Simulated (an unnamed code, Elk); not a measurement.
## Response properties of Si (Fd-3m)

Conventional cell: a = 5.433 Å, b = 5.433 Å, c = 5.433 Å, α = 90.00°, β = 90.00°, γ = 90.00°. Around Si (atom 1) lie 4 Si at 2.35 Å.

The unnamed code runs use the cell relaxed by PAW under their functional, Elk runs the cell as listed.

Task: What are its gap and electron mass? (PBEsol, all-electron LAPW in the unnamed code, scalar-relativistic; a = 5.433 Å; k mesh 8×8×8, fixed occupations, basis error target 1 meV/atom)

Result: Kohn-Sham band edges (the gap between refined extrema, the direct gap on the fine mesh): gap = 0.47 eV, least direct gap = 2.52 eV, electron conductivity mass = 0.257 mₑ, ε∞ without local fields (PAW) = 14.03.

Task: How far does TB-mBJ open the gap? (TB-mBJ, all-electron APW+lo in Elk 11.2.3 with local patches, scalar-relativistic; a = 5.427 Å; k mesh 16×16×16, Fermi-Dirac smearing of 0.027 eV, RKmax 7.5; semilocal: LDA on 16×16×16)

Result: Kohn-Sham gaps on a k mesh: semilocal gap = 0.48 eV, TB-mBJ gap = 1.23 eV, c = 1.13.

Task: How stiff is it? (PBEsol, all-electron LAPW in the unnamed code, scalar-relativistic; a = 5.434 Å; k mesh 8×8×8, strains of ±0.008, fixed occupations, basis error target 1 meV/atom)

Result: Elastic moduli (Hill averages, relaxed ions; θ_D from sound speeds over directions): B = 93.5 GPa, G = 61.6 GPa, C11 = 157 GPa, C44 = 73.6 GPa, ν = 0.230, θ_D = 622 K.

Caveats: semilocal gaps are low, and light masses and ε∞ follow the gap (band edges); an audit marked the listed cell as up to 0.3 per cent off later refinements (TB-mBJ); TB-mBJ has no energy functional, levels alone carry meaning (TB-mBJ).

Run times (inputs of 2 atoms): wall time, on one thread of various Arm Neoverse and Intel Xeon processors. For example: PBEsol band structure in the unnamed code (2 runs), 14 to 28 s each; PBEsol elastic-constant run in the unnamed code, 70 s. Each time covers all that its run computed. The hosts were shared, and the unnamed code was a development build.
